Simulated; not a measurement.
What does this script print? It uses the Python package of the program (0.2.0).

`knbo3.xyz`
```text
5
Lattice="3.996 0.0 0.0 0.0 3.996 0.0 0.0 0.0 4.063" Properties=species:S:1:pos:R:3 pbc="T T T"
K     0.00000000    0.00000000    0.07313400
Nb    1.99800000    1.99800000    2.03150000
O     1.99800000    1.99800000    0.17877200
O     1.99800000    0.00000000    2.19402000
O     0.00000000    1.99800000    2.19402000
```

The script, `fatbands.py`:
```python
"""Orbital character of the bands of KNbO3."""

from pathlib import Path
import warnings

import dft as az
import pandas as pd

XC = "lda"
CUTOFF = 630
MESH = (4, 4, 3)
FILLING = "Fixed"
BETA = 0.6
SCF_TOL = 1e-05

warnings.simplefilter("ignore", az.DeckWarning)

crystal = az.Crystal.from_extxyz("knbo3.xyz")

points = {"G": (0.0, 0.0, 0.0), "X": (0.0, 0.5, 0.0), "M": (0.5, 0.5, 0.0), "Z": (0.0, 0.0, 0.5), "R": (0.0, 0.5, 0.5), "A": (0.5, 0.5, 0.5)}
model = crystal.calculation()
model = model.functional(XC)
model = model.basis(CUTOFF, density_ratio=8)
model = model.kpoints(*MESH, shift=0.5)
model = model.occupations(FILLING).mixing("anderson", ndim=6, beta=BETA)
model = model.scf(tolerance=SCF_TOL)
model = model.band_structure(list(points.values()), intervals=1)
model = model.fat_bands()
planned = model.session().plan(threads=1)
facts = planned.describe()
print("plan:", facts["n_bands"], "bands,", len(facts["kpoints_frac"]), "k-points, plane waves", facts["n_pw_range"], "grid", facts["fft_dense"])
done = planned.execute()
report = done.report
file = Path(done.write_results("results")) / "fatbands.tsv"
names = file.read_text().splitlines()[0].lstrip("# ").split("\t")
table = pd.read_csv(file, sep="\t", comment="#", names=names)
near = table[table.e_minus_ef.abs() < 2]
for ik, label in enumerate(points):
    print(label)
    for _, row in near[near.ik == ik].iterrows():
        main = row[names[4:]].astype(float).nlargest(2)
        print(f"   band {int(row.band):3d} {row.e_minus_ef:7.3f} eV  " + ", ".join(f"{k} {v:.2f}" for k, v in main.items()))
```

Running `python fatbands.py` prints:
```text
plan: 25 bands, 6 k-points, plane waves [2324, 2339] grid [48, 48, 48]
G
   band  14  -1.408 eV  o2_l1_2P 0.66, nb1_l2_4D 0.15
   band  15  -1.408 eV  o2_l1_2P 0.66, nb1_l2_4D 0.15
   band  16  -0.946 eV  o3_l1_2P 0.48, o4_l1_2P 0.48
   band  17  -0.836 eV  o2_l1_2P 0.41, o3_l1_2P 0.25
   band  18  -0.615 eV  o3_l1_2P 0.60, o4_l1_2P 0.36
   band  19  -0.615 eV  o4_l1_2P 0.60, o3_l1_2P 0.36
   band  20   1.756 eV  nb1_l2_4D 0.99, k0_l0_3S 0.00
X
   band  16  -1.908 eV  o4_l1_2P 0.34, o2_l1_2P 0.29
   band  17  -1.405 eV  o4_l1_2P 0.56, o2_l1_2P 0.31
   band  18  -1.307 eV  o4_l1_2P 0.56, o2_l1_2P 0.26
   band  19  -0.955 eV  o4_l1_2P 0.49, o2_l1_2P 0.43
M
   band  16  -1.444 eV  o2_l1_2P 0.92, nb1_l1_4P 0.03
   band  17  -1.397 eV  o2_l1_2P 0.82, o3_l1_2P 0.09
   band  18  -1.397 eV  o2_l1_2P 0.82, o4_l1_2P 0.09
   band  19   0.211 eV  o3_l1_2P 0.50, o4_l1_2P 0.50
Z
   band  14  -1.863 eV  o3_l1_2P 0.40, o4_l1_2P 0.40
   band  15  -1.845 eV  o3_l1_2P 0.45, o4_l1_2P 0.32
   band  16  -1.845 eV  o4_l1_2P 0.45, o3_l1_2P 0.32
   band  17  -1.382 eV  o3_l1_2P 0.47, o4_l1_2P 0.47
   band  18  -0.603 eV  o3_l1_2P 0.47, o4_l1_2P 0.47
   band  19  -0.603 eV  o4_l1_2P 0.47, o3_l1_2P 0.47
   band  20   1.869 eV  nb1_l2_4D 1.00, k0_l0_3S 0.00
R
   band  16  -1.238 eV  o4_l1_2P 0.85, o2_l1_2P 0.10
   band  17  -1.233 eV  o4_l1_2P 0.93, k0_l1_3P 0.02
   band  18  -1.228 eV  o4_l1_2P 0.95, k0_l1_3P 0.02
   band  19  -0.018 eV  o3_l1_2P 0.52, o2_l1_2P 0.47
A
   band  17   0.019 eV  o2_l1_2P 0.47, o3_l1_2P 0.27
   band  18   0.019 eV  o2_l1_2P 0.47, o4_l1_2P 0.27
   band  19   0.247 eV  o3_l1_2P 0.50, o4_l1_2P 0.50
```

What to keep in mind:
- These settings explore the input space; cutoff and mesh may be short of convergence.
- No spin polarisation was allowed.
- With fixed filling the reported Fermi level is the top filled level among the k-points of the SCF.
- The starting cell is as deposited in a crystallographic database; the results hold for this polymorph, which needn't be the stable one.
- Levels are Kohn-Sham eigenvalues on this mesh, without spin-orbit coupling.
- Energies are less the Fermi level and bands count from 0. Only the largest channels are printed, equivalent atoms hold more, and in degenerate sets the split between sites is arbitrary; shells that the potentials lack have no channel.
- Timing: 4.1 s on 1 thread of Arm Neoverse V2 (shared host), peak memory 0.44 GiB.

(Lines on the test bed's own set-up are left out of the output.)
